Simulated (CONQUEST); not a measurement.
# GaP (P6_3mc) in CONQUEST: further runs

Runs on GaP. Level: PBE. Tasks: equation of state.

Program: CONQUEST 1.3. These are calculated values, not measurements. Logs are shortened: lines on timing, memory, paths and dates and some standing lists are left out, and cuts for length are marked.

## (1) The crystal as given

It takes space group P6_3mc (No. 186, hexagonal). The conventional cell has a = 3.842 Å, b = 3.842 Å, c = 6.333 Å, α = 90.00°, β = 90.00°, γ = 120.00°. Around Ga (site symmetry 3m) lie 4 P at 2.36 to 2.37 Å. Around P (site symmetry 3m) lie 4 Ga at 2.36 to 2.37 Å.

Measurements of this composition are mostly on another form, of space group No. 216.

## (2) Equation of state, PBE, 19.02 Å³/atom (volume scaled by 0.94)

Conquest_input

```
IO.Title GaP
IO.Coordinates coords.dat
IO.FractionalAtomicCoords T
IO.Iprint 2
IO.Iprint_init 1
General.NumberOfSpecies 2
General.PseudopotentialType hamann
AtomMove.TypeOfRun static
AtomMove.FullStress T
Grid.PointsAlongX 36
Grid.PointsAlongY 60
Grid.PointsAlongZ 64
DM.SolutionMethod diagon
Diag.MPMesh T
Diag.GammaCentred T
Diag.MPMeshX 7
Diag.MPMeshY 4
Diag.MPMeshZ 4
Diag.kT 0.00183747
minE.SCTolerance 1e-6
SC.MaxIters 100
IO.AtomChargeOutput T
%block ChemicalSpeciesLabel
1 69.720 Ga
2 30.970 P
%endblock
```

coords.dat

```
    7.1115958431     0.0000000000     0.0000000000
    0.0000000000    11.7232050094     0.0000000000
    0.0000000000     0.0000000000    12.3176453228
8
  0.0000000000   0.0000544900   0.6666666670 1 T T T
  0.5000000000   0.0000544900   0.1666666670 1 T T T
  0.0000000000   0.5000544900   0.3333333330 1 T T T
  0.5000000000   0.5000544900   0.8333333330 1 T T T
  0.0000000000   0.3739455100   0.6666666670 2 T T T
  0.5000000000   0.3739455100   0.1666666670 2 T T T
  0.0000000000   0.8739455100   0.3333333330 2 T T T
  0.5000000000   0.8739455100   0.8333333330 2 T T T
```

Potentials or basis: PseudoDojo NC PBE, SZP, grid of 36 × 60 × 64 points.

Launch:

```sh
$ Conquest
```

Log:

```text
Simulation cell dimensions:     7.1116 a0 x    11.7232 a0 x    12.3176 a0

      Atomic coordinates (a0)
         Atom         X         Y         Z  Species
            1    0.0000    0.0006    8.2118        1
            2    3.5558    0.0006    2.0529        1
            3    0.0000    5.8622    4.1059        1
            4    3.5558    5.8622   10.2647        1
            5    0.0000    4.3838    8.2118        2
            6    3.5558    4.3838    2.0529        2
            7    0.0000   10.2454    4.1059        2
            8    3.5558   10.2454   10.2647        2

         Monkhorst-Pack mesh:   7 x   4 x   4 gamma-centred
        This calculation includes non-local pseudopotentials,
         with a maximum core radius of      8.05697590

    Job title: GaP
    Job to be run: static calculation

[... 5 lines left out ...]
      Using Fermi-Dirac smearing

    Integration grid size:     36 x   60 x   64

    Integration grid spacing:  0.198 a0 x 0.195 a0 x 0.192 a0

    Number of species:  2
    --------------------------------------------------------
    |   #  mass (au)  Charge (e)  SF Rad (a0)  NSF  Label  |
    --------------------------------------------------------
    |   1     69.720      13.000        8.297   14  Ga     |
    |   2     30.970       5.000        7.112    9  P      |
    --------------------------------------------------------
          SCF tolerance:                 0.00000100
          SCF iterations:               100

    The functional used will be GGA PBE96

           radial cut-off to be used is taken to be max PAO cut-off radius for this species:    8.056976

           greatest ang. mom. for making density from PAOs:  2

           radial cut-off to be used is taken to be max PAO cut-off radius for this species:    6.725484

           greatest ang. mom. for making density from PAOs:  2
    Minimum blocs/proc is     2160. Maximum blocs/proc is     2160
    set_atom_dens: In set_atomic_density, electrons :      72.000000000000
 matrix_size & matrix_size_padH =           92          92

    Screened ion int: energy:    -264.339775410228 Ha

    new_SC_potl: Starting.  Tolerance:  0.10000E-05

    PulayMixSC: Starting Pulay mixing, A_up =  0.500 A_dn =  0.500
    PulayMixSC: Spin non-polarised calculation.
          Harris-Foulkes Energy            :      -333.585697254707043 Ha
          (TS=0 as O(N) or entropic contribution is negligible)
          DFT Total Energy                 :      -333.490424107281513 Ha
          Total number of electrons        :        71.999999999999815
    PulayMixSC: Pulay iteration     1 residual:              0.20218E-02
          Harris-Foulkes Energy            :      -333.537067037265274 Ha
          (TS=0 as O(N) or entropic contribution is negligible)
          DFT Total Energy                 :      -333.536271186915997 Ha
          Total number of electrons        :        72.000010490310288
    PulayMixSC: Pulay iteration     2 residual:              0.68367E-03
          Harris-Foulkes Energy            :      -333.536557267090927 Ha
          (TS=0 as O(N) or entropic contribution is negligible)
          DFT Total Energy                 :      -333.536542628547977 Ha
          Total number of electrons        :        72.000017033811233
    PulayMixSC: Pulay iteration     3 residual:              0.28450E-03
          Harris-Foulkes Energy            :      -333.536563659934700 Ha
          (TS=0 as O(N) or entropic contribution is negligible)
          DFT Total Energy                 :      -333.536556901561255 Ha
          Total number of electrons        :        72.000021696293331
    PulayMixSC: Pulay iteration     4 residual:              0.35646E-04
          Harris-Foulkes Energy            :      -333.536558886141734 Ha
          (TS=0 as O(N) or entropic contribution is negligible)
          DFT Total Energy                 :      -333.536558868684097 Ha
          Total number of electrons        :        72.000022119705278
    PulayMixSC: Pulay iteration     5 residual:              0.16008E-05
          Harris-Foulkes Energy            :      -333.536558873954164 Ha
          (TS=0 as O(N) or entropic contribution is negligible)
          DFT Total Energy                 :      -333.536558872575029 Ha
          Total number of electrons        :        72.000022153183636
    PulayMixSC: Pulay iteration     6 residual:              0.39258E-06
    PulayMixSC: Reached SCF tolerance of  0.39258E-06 after      6 iterations
      | Number of electrons      =        72.000022
      |* band energy as 2Tr[K.H] =       -42.850493272607366 Ha
      |  screened ion-ion energy =      -264.339775410227560 Ha
      |  Ha correction           =         2.707761809692539 Ha
      |  XC correction           =       -29.054053654912067 Ha
      |* Harris-Foulkes energy   =      -333.536558873954164 Ha
      |* DFT total energy        =      -333.536558872575029 Ha
      |  estimated accuracy      =        -0.000000001379135 Ha

    force: Forces on atoms (Ha/a0)
    force:  Atom   X              Y              Z
    force:     1  -0.0000000000   0.0011472522  -0.0000932832
    force:     2   0.0000000000   0.0011472522  -0.0000932832
    force:     3  -0.0000000000   0.0011472522   0.0000932845
    force:     4   0.0000000000   0.0011472522   0.0000932845
    force:     5  -0.0000000000  -0.0011578566  -0.0000787446
    force:     6  -0.0000000000  -0.0011578566  -0.0000787446
    force:     7  -0.0000000000  -0.0011578566   0.0000787446
    force:     8  -0.0000000000  -0.0011578566   0.0000787446

    force: Maximum force :        0.00115786(Ha/a0) on atom         8 in y direction
    force: Force Residual:        0.00115579 Ha/a0
    force: Total stress:        -13.29418823     0.00000000     0.00000000 GPa
                             0.00000000   -13.29457723     0.00000000
                             0.00000000    -0.00000000   -13.46394008
    force: Average pressure:     13.35090184 GPa

    force: Finished force
    get_E_and_F: Change in energy during last step of electronic optimisation:  0.12188E-07

    BIBLIOGRAPHY: Please consider citing the following references in the conquest.bib file

    CONQUEST:         Bowler2002pt, Miyazaki2004, Nakata2020
    Basis:            Bowler2019
    DM:               Bowler:2006xr
    Pseudopotentials: Hamann2013, Bowler2019
    XC functional:    Perdew1996
```

It took 82 s on 1 thread of Intel Xeon Platinum 8259CL at 2.50GHz (Skylake/Cascade Lake), shared host; peak memory 0.99 GiB.

What came out:

```
Free energy            : -9075.9921 eV
Pressure               : 13.4 GPa
Largest force          : 0.060 eV/Å
Band gap on the k mesh : 1.53 eV
Mulliken charges       : Ga +0.43; P -0.43 e
```

Caveat: the atomic basis is small; Mulliken charges move with the basis; an odd mesh through Γ misses points on the zone boundary, where band edges often lie; the basis of atomic orbitals isn't converged, which shifts pressures, moduli and gaps.

## (3) Equation of state, PBE, 19.43 Å³/atom (volume scaled by 0.96)

Conquest_input is that of step 2.

coords.dat: that of step 2 with these lines changed.

```diff
@@ -1,4 +1,4 @@
-    7.1115958431     0.0000000000     0.0000000000
-    0.0000000000    11.7232050094     0.0000000000
-    0.0000000000     0.0000000000    12.3176453228
+    7.1616791540     0.0000000000     0.0000000000
+    0.0000000000    11.8057655114     0.0000000000
+    0.0000000000     0.0000000000    12.4043921619
 8
```

Potentials or basis: PseudoDojo NC PBE, SZP, grid of 36 × 60 × 64 points.

Launch:

```sh
$ Conquest
```

Wall time 78 s (1 thread of Intel Xeon Platinum 8259CL at 2.50GHz (Skylake/Cascade Lake), shared host); peak memory 0.97 GiB.

The run converged. Its results:

- Free energy: -9076.2381 eV
- Pressure: 11.1 GPa
- Largest force: 0.051 eV/Å
- Band gap on the k mesh: 1.56 eV
- Mulliken charges: Ga +0.42; P -0.42 e

Caveat: the atomic basis is small; Mulliken charges move with the basis; an odd mesh through Γ misses points on the zone boundary, where band edges often lie; the basis of atomic orbitals isn't converged, which shifts pressures, moduli and gaps.

## (4) Equation of state, PBE, 19.83 Å³/atom (volume scaled by 0.98)

Conquest_input is that of step 3.

coords.dat: that of step 3 with these lines changed.

```diff
@@ -1,4 +1,4 @@
-    7.1616791540     0.0000000000     0.0000000000
-    0.0000000000    11.8057655114     0.0000000000
-    0.0000000000     0.0000000000    12.4043921619
+    7.2110716057     0.0000000000     0.0000000000
+    0.0000000000    11.8871871568     0.0000000000
+    0.0000000000     0.0000000000    12.4899423976
 8
```

Launch:

```sh
$ Conquest
```

Wall time 78 s (1 thread of Intel Xeon Platinum 8259CL at 2.50GHz (Skylake/Cascade Lake), shared host); peak memory 0.97 GiB.

It converged, with:

```yaml
Free_energy: -9076.4390 eV
Pressure: 8.9 GPa
Largest_force: 0.044 eV/Å
Band_gap_on_the_k_mesh: 1.51 eV
Mulliken_charges: Ga +0.41; P -0.41 e
```

Caveat: the atomic basis is small; Mulliken charges move with the basis; an odd mesh through Γ misses points on the zone boundary, where band edges often lie; the basis of atomic orbitals isn't converged, which shifts pressures, moduli and gaps.

## (5) Equation of state, PBE, 20.24 Å³/atom

Conquest_input is that of step 4.

coords.dat: that of step 4 with these lines changed.

```diff
@@ -1,4 +1,4 @@
-    7.2110716057     0.0000000000     0.0000000000
-    0.0000000000    11.8871871568     0.0000000000
-    0.0000000000     0.0000000000    12.4899423976
+    7.2597965405     0.0000000000     0.0000000000
+    0.0000000000    11.9675084254     0.0000000000
+    0.0000000000     0.0000000000    12.5743364603
 8
```

Launch:

```sh
$ Conquest
```

It took 76 s on 1 thread of Intel Xeon Platinum 8259CL at 2.50GHz (Skylake/Cascade Lake), shared host; peak memory 0.93 GiB.

Results (log left out):

```
Free energy            : -9076.5966 eV
Pressure               : 6.8 GPa
Largest force          : 0.037 eV/Å
Band gap on the k mesh : 1.46 eV
Mulliken charges       : Ga +0.41; P -0.41 e
```

Caveat: the atomic basis is small; Mulliken charges move with the basis; an odd mesh through Γ misses points on the zone boundary, where band edges often lie; the basis of atomic orbitals isn't converged, which shifts pressures, moduli and gaps.

## (6) Equation of state, PBE, 20.64 Å³/atom (volume scaled by 1.02)

Conquest_input is that of step 5.

coords.dat: that of step 5 with these lines changed.

```diff
@@ -1,4 +1,4 @@
-    7.2597965405     0.0000000000     0.0000000000
-    0.0000000000    11.9675084254     0.0000000000
-    0.0000000000     0.0000000000    12.5743364603
+    7.3078760644     0.0000000000     0.0000000000
+    0.0000000000    12.0467657578     0.0000000000
+    0.0000000000     0.0000000000    12.6576126386
 8
```

Potentials or basis: PseudoDojo NC PBE, SZP, grid of 36 × 60 × 64 points.

Launch:

```sh
$ Conquest
```

Run time: 75 s. Hardware: 1 thread of Intel Xeon Platinum 8259CL at 2.50GHz (Skylake/Cascade Lake), shared host; peak memory 0.93 GiB.

It converged, with:

* Free energy: -9076.7139 eV
* Pressure: 4.9 GPa
* Largest force: 0.025 eV/Å
* Band gap on the k mesh: 1.41 eV
* Mulliken charges: Ga +0.40; P -0.40 e

Caveat: the atomic basis is small; Mulliken charges move with the basis; an odd mesh through Γ misses points on the zone boundary, where band edges often lie; the basis of atomic orbitals isn't converged, which shifts pressures, moduli and gaps.

## (7) Equation of state, PBE, 21.05 Å³/atom (volume scaled by 1.04)

Conquest_input is that of step 6.

coords.dat: that of step 6 with these lines changed.

```diff
@@ -1,4 +1,4 @@
-    7.3078760644     0.0000000000     0.0000000000
-    0.0000000000    12.0467657578     0.0000000000
-    0.0000000000     0.0000000000    12.6576126386
+    7.3553311348     0.0000000000     0.0000000000
+    0.0000000000    12.1249937015     0.0000000000
+    0.0000000000     0.0000000000    12.7398072315
 8
```

Launch:

```sh
$ Conquest
```

It took 74 s on 1 thread of Intel Xeon Platinum 8259CL at 2.50GHz (Skylake/Cascade Lake), shared host; peak memory 0.91 GiB.

Results (log left out):

```
Free energy            : -9076.7950 eV
Pressure               : 3.2 GPa
Largest force          : 0.016 eV/Å
Band gap on the k mesh : 1.37 eV
Mulliken charges       : Ga +0.39; P -0.39 e
```

Caveat: the atomic basis is small; Mulliken charges move with the basis; an odd mesh through Γ misses points on the zone boundary, where band edges often lie; the basis of atomic orbitals isn't converged, which shifts pressures, moduli and gaps.

## (8) Equation of state, PBE, 21.45 Å³/atom (volume scaled by 1.06)

Conquest_input is that of step 7.

coords.dat: that of step 7 with these lines changed.

```diff
@@ -1,4 +1,4 @@
-    7.3553311348     0.0000000000     0.0000000000
-    0.0000000000    12.1249937015     0.0000000000
-    0.0000000000     0.0000000000    12.7398072315
+    7.4021816408     0.0000000000     0.0000000000
+    0.0000000000    12.2022250429     0.0000000000
+    0.0000000000     0.0000000000    12.8209546884
 8
```

Launch:

```sh
$ Conquest
```

Wall time 74 s (1 thread of Intel Xeon Platinum 8259CL at 2.50GHz (Skylake/Cascade Lake), shared host); peak memory 0.91 GiB.

Results (log left out):

* Free energy: -9076.8460 eV
* Pressure: 1.8 GPa
* Largest force: 0.010 eV/Å
* Band gap on the k mesh: 1.32 eV
* Mulliken charges: Ga +0.39; P -0.39 e

Caveat: the atomic basis is small; Mulliken charges move with the basis; an odd mesh through Γ misses points on the zone boundary, where band edges often lie; the basis of atomic orbitals isn't converged, which shifts pressures, moduli and gaps.

## (9) Equation of state, PBE

Potentials or basis: PseudoDojo NC PBE, SZP, grid of 36 × 60 × 64 points.

No new run: the results of the series are fitted here.

What came out:

```
Equilibrium volume                        : 21.94 Å³/atom (rough: see the caveat)
Bulk modulus at fixed shape and positions : 71 GPa (rough)
```

Energy against volume, from the lowest point:
```csv
volume (Å³/atom),energy (meV/atom)
19.022,106.73
19.427,75.99
19.831,50.87
20.236,31.17
20.641,16.51
21.046,6.37
21.450,0.00
```

Caveat: the minimum lies near or beyond the end of the volumes run; the atomic basis is small; the cell was scaled at fixed shape and fractional positions, which overstates the stiffness of a crystal with free parameters, most of all of layers and chains; the basis of atomic orbitals isn't converged, which shifts pressures, moduli and gaps.
